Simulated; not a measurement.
## Ba4LaTiNb3O15: La-139 NMR of the central transition

Cell: a computed structure from the Materials Project (it need not be an observed phase).

```
Ba La Ti Nb O
1.0
     5.81120    0.00000    0.00000
    -2.90560    5.03264    0.00000
     0.00000    0.00000   11.84676
Ba La Ti Nb O
4 1 1 3 15
Direct
  0.66667 0.33333 0.42532
  0.00000 0.00000 0.57480
  0.33333 0.66667 0.00206
  0.66667 0.33333 0.79497
  0.00000 0.00000 0.21401
  0.66667 0.33333 0.10572
  0.33333 0.66667 0.68398
  0.33333 0.66667 0.30741
  0.00000 0.00000 0.90183
  0.00271 0.50135 0.61039
  0.49865 0.50135 0.61039
  0.49865 0.99729 0.61039
  0.67591 0.83796 0.37632
  0.16204 0.83796 0.37632
  0.16204 0.32409 0.37632
  0.99456 0.49728 0.19293
  0.50272 0.49728 0.19293
  0.50272 0.00544 0.19293
  0.67066 0.83533 0.80891
  0.16467 0.83533 0.80891
  0.16467 0.32934 0.80891
  0.83586 0.16414 0.00809
  0.83586 0.67172 0.00809
  0.32828 0.16414 0.00809
```

Sites (sets of like atoms) are named by element and the number of their first atom in this list.

Level of theory: DFT, r2SCAN, plane waves and PAW, scalar-relativistic, 500 eV cutoff, Γ-centred 5×5×2 k-points, Fermi–Dirac smearing 0.02 eV.

La-139 has I = 7/2 and Q = 206.0 mb (Pyykkö 2018); at 23.5 T its Larmor frequency is ν₀ = 142.4 MHz (from the bare nuclear moment; shielding lowers the observed one by a per cent or two). Only the quadrupole interaction is simulated: positions count from each site's isotropic chemical shift, and shift anisotropy, dipolar and J coupling are left out.

Simulated pattern of one La site (static powder, Gaussian broadening 5 kHz):

(offset (kHz), height): (-167.3, 0), (-160.4, 0), (-153.6, 66), (-146.7, 100), (-139.8, 60), (-132.9, 48), (-126.0, 41), (-119.2, 36), (-112.3, 34), (-105.4, 31), (-98.5, 30), (-91.7, 28), (-84.8, 28), (-77.9, 26), (-71.0, 26), (-64.1, 25), (-57.3, 25), (-50.4, 24), (-43.5, 24), (-36.6, 24), (-29.8, 23), (-22.9, 24), (-16.0, 23), (-9.1, 24), (-2.3, 23), (4.6, 18), (11.5, 19), (18.4, 19), (25.3, 20), (32.1, 21), (39.0, 22), (45.9, 23), (52.8, 26), (59.6, 29), (66.5, 33), (73.4, 42), (80.3, 71), (87.2, 47), (94.0, 0), (100.9, 0)

(1) Which |C_Q| and η does the pattern imply?

Answers

(1) The pattern spans 237 kHz before broadening and its centre of gravity is at -45.5 kHz, which fixes P_Q; the places of the horns and steps fix η. That gives P_Q = 50.4 MHz, |C_Q| = 50.4 MHz and η = 0.00. The sign of C_Q can't be read from the pattern.

An axis of threefold or higher order runs through La, so V_zz lies along it and η is zero.

At this cell the r2SCAN pressure is -7 GPa, so with r2SCAN the cell would shrink if it were relaxed. The entry's cell may itself be off. The largest force is 1.0 eV/Å, so the atoms aren't at the calculated equilibrium and relaxing them would move these values. Without spin–orbit coupling (the program notes it for La) the gradients can shift by some per cent, and by up to a factor of two, as the program warns.

The run behind this (24 atoms in its input) needed 2.4 min of wall time on one thread of Arm Neoverse V2. The command was `dft run input.yaml --threads 1 --pin off --max-ram 2560MiB --backend cpu --events-out ev --progress --plain --runs-dir out`. The host was shared, and the program was a development build.
